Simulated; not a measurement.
**TiH2 under changes of volume**

One of the cells (7.251 Å³/atom); the others are scaled copies at fixed shape and fractional positions:

```xyz
3
Lattice="-1.5965 1.5965 2.1335 1.5965 -1.5965 2.1335 1.5965 1.5965 -2.1335" Properties=species:S:1:pos:R:3 pbc="T T T"
Ti    0.0000    0.0000    0.0000
H     1.5965    0.0000    1.0668
H     0.0000    1.5965    1.0668
```

- Program: an electronic-structure code
- Functional: PBE
- Potentials or basis: built-in PAW
- Cutoff: 420 eV (not typed: the program's choice for these potentials)
- k mesh: 12 × 12 × 12
- Occupations: fermi-dirac, width 0.05 eV
- Spin: no spin polarisation

| volume (Å³/atom) | energy over the lowest point (meV/atom) | pressure (GPa) |
| --- | --- | --- |
| 6.815 | ? | ? |
| 6.961 | 3.36 | 5.0 |
| 7.106 | 0.31 | 1.9 |
| 7.251 | 0.00 | -1.0 |
| 7.396 | 2.18 | -3.6 |
| 7.541 | 6.60 | -6.0 |
| 7.686 | 13.04 | -8.1 |

Task: What does the run at 6.815 Å³/atom give?

Result: Energy over the lowest point 9.44 meV/atom; pressure 8.6 GPa.

Worked out: A Birch-Murnaghan fit of order 3 (a polynomial in V^(-2/3)) to the other rows has its minimum at 7.19 Å³/atom with B0 = V·E''(V) = 141 GPa and B' = 4.1 at fixed shape and positions, which overstates the stiffness. It gives 9.52 meV/atom at 6.815 Å³/atom, against the run's 9.44, and -dE/dV = 8.6 GPa, against 8.6.

Energies are extrapolated to zero smearing.

Time and hardware: 7 timed runs behind this (PBE single point; inputs of 3 atoms) needed 2.1 to 2.9 s of wall time each (median 2.2 s), on one thread of Intel Xeon at 2.3 GHz. Launch command: `dft run input.yaml --threads 1 --pin off --max-ram 3584MiB --backend cpu --events-out ev --progress --plain --runs-dir out`. The hosts were shared with other jobs. The program was a development build.
